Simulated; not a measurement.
Calculated O-17 NMR of the central transition for Y2WO6

Cell: a Materials Project structure (computed, not necessarily an observed phase).

```cif
data_Y2WO6
_symmetry_space_group_name_H-M 'P2/c'
_symmetry_Int_Tables_number 13
_cell_length_a 7.6311
_cell_length_b 5.3452
_cell_length_c 11.3706
_cell_angle_alpha 90.000
_cell_angle_beta 104.505
_cell_angle_gamma 90.000
loop_
_atom_site_label
_atom_site_type_symbol
_atom_site_symmetry_multiplicity
_atom_site_Wyckoff_symbol
_atom_site_fract_x
_atom_site_fract_y
_atom_site_fract_z
Y1 Y 4 g 0.2033 0.1867 0.5779
Y2 Y 2 e 0.0000 0.2611 0.2500
Y4 Y 2 f 0.5000 0.3175 0.2500
W W 4 g 0.2780 0.7459 0.3863
O13 O 4 g 0.6341 0.8464 0.9521
O14 O 4 g 0.1501 0.4743 0.4299
O16 O 4 g 0.7109 0.0154 0.2283
O19 O 4 g 0.5096 0.6426 0.3870
O23 O 4 g 0.7867 0.4614 0.7717
O24 O 4 g 0.0627 0.0403 0.8963
```

One atom of each set is listed.

The numbers come from a DFT calculation (r2SCAN, plane waves and PAW, scalar-relativistic, 500 eV cutoff, Γ-centred 3×4×2 k-points, Fermi–Dirac smearing 0.02 eV).

O-17 has I = 5/2 and Q = -25.58 mb (Pyykkö 2018); at 18.8 T its Larmor frequency is ν₀ = 108.6 MHz. Only the quadrupole interaction is simulated: positions count from each site's isotropic chemical shift, and J coupling is left out, as are shift anisotropy and dipolar coupling, which fast spinning averages.

Question: What does the O-17 spectrum (fast magic-angle spinning) show for each site?

Answer: 

```tsv
site	first shell	C_Q (MHz)	η	P_Q (MHz)	δ_QIS (ppm)	breadth (kHz)
O13	1 W at 1.87 Å, 2 Y at 2.28–2.43 Å	1.99	0.38	2.04	-2.12	0.531
O14	1 W at 1.88 Å, 2 Y at 2.24–2.37 Å; also 1 Y at 3.23 Å	-2.30	0.90	2.59	-3.41	0.827
O16	1 W at 1.96 Å, 3 Y at 2.34–2.53 Å	-2.51	0.74	2.73	-3.79	0.940
O19	1 W at 1.85 Å, 2 Y at 2.31–2.32 Å	1.68	0.56	1.76	-1.58	0.398
O23	1 W at 2.06 Å, 3 Y at 2.24–2.44 Å	2.39	0.67	2.57	-3.35	0.838
O24	1 W at 2.03 Å, 3 Y at 2.26–2.40 Å	2.39	0.74	2.60	-3.45	0.857
```

δ_QIS = −(ν_Q²/30ν₀²)[I(I+1) − 3/4](1 + η²/3) × 10⁶ ppm with ν_Q = 3|C_Q|/[2I(2I−1)]; it falls as 1/B₀² in ppm, and the breadth as 1/B₀ in kHz.

The largest force is 0.3 eV/Å, so the atoms aren't at the calculated equilibrium and relaxing them would move these values. Without spin–orbit coupling the gradients at and beside W can be off by some per cent, at some sites by more.

The run behind this (36 atoms in its input) took 4 min of wall time on one thread of Arm Neoverse V2. Command: `dft run input.yaml --threads 1 --pin off --max-ram 3072MiB --backend cpu --events-out ev --progress --plain --runs-dir out`. The host was shared, so the time is rough. The program was a development build.
